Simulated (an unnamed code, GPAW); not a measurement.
This is a calculation of NiPt for GPAW 26.7.0 (ASE script). The cell comes from a database or a generator and needn't be the stable form of this composition.

The input run.py:

```python
from ase import Atoms
from ase.dft.bandgap import bandgap
from ase.io import write
from ase.units import Bohr, GPa
from gpaw import GPAW, PW, setup_paths
from gpaw.elf import elf_from_dft_calculation

setup_paths.insert(0, '.')

atoms = Atoms(['Pt', 'Ni'],
              cell=[[1.3535998424, 0.7815012334, 4.2296453483],
                    [-1.3535998424, 0.7815012334, 4.2296453483],
                    [0.0, -1.5630024668, 4.2296453483]],
              scaled_positions=[[0.5, 0.5, 0.5],
                                [0.0, 0.0, 0.0]],
              pbc=True)
atoms.set_initial_magnetic_moments([0.0, 1.0])

calc = GPAW(mode=PW(600),
            xc='PBEsol',
            kpts={'size': (11, 11, 11), 'gamma': True},
            occupations={'name': 'fermi-dirac', 'width': 0.05},
            nbands=29,
            convergence={'density': 1e-05, 'energy': 1e-05},
            maxiter=150,
            txt='gpaw.txt')
atoms.calc = calc
energy = atoms.get_potential_energy()
forces = atoms.get_forces()
stress = atoms.get_stress()
calc.write('gs.gpw')
write('result.traj', atoms)
print(f'Energy: {energy:.6f} eV')
print('Forces (eV/A):')
print(forces.round(4))
print('Stress (GPa):', (stress / GPa).round(3))
print('Moments:', calc.get_magnetic_moments().round(3))
print('Fermi level:', round(calc.get_fermi_level(), 4), 'eV')
print(f'Gap: {bandgap(calc)[0]:.4f} eV, direct: {bandgap(calc, direct=True)[0]:.4f} eV')

# fields on the real-space grid
write('density.cube', atoms, data=calc.get_pseudo_density() * Bohr**3)
write('potential.cube', atoms, data=calc.get_electrostatic_potential())
write('spin.cube', atoms, data=(calc.get_pseudo_density(spin=0) - calc.get_pseudo_density(spin=1)) * Bohr**3)
write('elf.cube', atoms, data=elf_from_dft_calculation(calc).data)
```

Potentials or basis: PAW data sets generated in the run's folder for this functional, pw.

Launch:

```console
$ gpaw-setup -f PBEsol Ni Pt
$ OMP_NUM_THREADS=1 python run.py
```

Task: Set up the same calculation for the unnamed code. Potentials or basis there: all-electron LAPW, scalar-relativistic.

Result: As run (cutoffs and basis follow the program's own potentials, and thresholds, step limits or extra output files can differ):

The input input.yaml:

```yaml
crystal:
  lattice:
    - [1.3535998424, 0.7815012334, 4.2296453483]
    - [-1.3535998424, 0.7815012334, 4.2296453483]
    - [0.0, -1.5630024668, 4.2296453483]
  atoms:
    - { symbol: Pt, position: [0.5, 0.5, 0.5] }
    - { symbol: Ni, position: [0.0, 0.0, 0.0], spin: 1.0 }
kpoints:
  mp_grid: { grid: [11, 11, 11] }
scf:
  occupations: { method: fermi_dirac, width: 0.05 }
hamiltonian:
  xc: pbesol
  pseudopotentials: { kind: all_electron, lapw: { basis_error: 0.001 } }
magnetization:
  spin_polarized: true
output:
  forces: true
  stress: true
  eigenvalues: true
  populations: true
```

Potentials or basis: all-electron LAPW, scalar-relativistic.

The run is started by

```sh
$ dft run input.yaml --threads 2 --pin off --max-ram 6144MiB --backend cpu --events-out ev --progress --plain --runs-dir out
```

Both were run:

|  | GPAW | unnamed code |
| --- | --- | --- |
| Pressure | -6.4 GPa | -7.2 GPa |
| Net moment | 1.03 μB per cell | 1.03 μB per cell |

Where the unnamed code's input types no cutoff or centring, it takes its own default and a Γ-centred mesh.

The magnetic state is the one that the start led to; the real crystal's order can differ.

Pressure is positive in compression.

Wall time of the runs with 2 atoms in the input: PBEsol single point in the unnamed code, 34 s on 2 threads of Intel Xeon 6975P-C (Granite Rapids). The hosts were shared, and the unnamed code was a development build.
